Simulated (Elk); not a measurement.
An Elk run on TiAu with settings drawn from a wide range, so not all are converged; totals and levels move with the basis, and no second program has checked them. Computed with Elk 11.2.3 with local patches, DFT, revPBE, all-electron APW+lo, Dirac cores, scalar-relativistic bands. Elk's input is in atomic units.

Command: `OMP_NUM_THREADS=1 elk` The run took 72 s on 1 thread of Arm Neoverse N1, on a shared host, peak memory 0.1 GiB.

```
tasks
  0
  110
  115
  195

xctype
  21

rgkmax
  8

gmaxvr
  16

lmaxapw
  8

lmaxo
  8

lmaxi
  4

nrmtscf
  1.5

nempty
  12

epspot
  1e-05

epsengy
  0.0001

maxscl
  100

swidth
  0.008

stype
  1

lradstp
  4

mixtype
  3

hmaxvr
  6

tforce
  .true.

lorbcnd
  .true.

autolinengy
  .true.

sppath
  './'

avec
  6.14916880953 0.00000000000 0.00000000000
  0.00000000000 6.14916880953 0.00000000000
  0.00000000000 0.00000000000 6.14916880953

atoms
  2
  'Ti.in'
  1
  0.500000000000 0.500000000000 0.500000000000   0.000 0.000 0.000
  'Au.in'
  1
  0.000000000000 0.000000000000 0.000000000000   0.000 0.000 0.000

ngridk
  8 8 8
```

Muffin-tin radii in the species files: Au 2.38, Ti 2.03 bohr.

The geometry is COD entry 1510312, unchecked; take it as a test cell.

Spin polarisation is left out, and whether a magnetic state lies lower isn't shown here.

Spin–orbit coupling is left out, though it moves levels of the heavy atoms by tenths of an eV or more.

Q: What does the run give?

A: It converged; total energy -19902.2395 Ha, charge error 0.0009 e; sphere charges Ti1 19.50, Au2 77.11 e; gap none; Ti1 core levels 1s 4863.7, 2s 532.1, 2p1/2 443.1, 2p3/2 437.3 eV below the Fermi level; 18 SCF iterations.
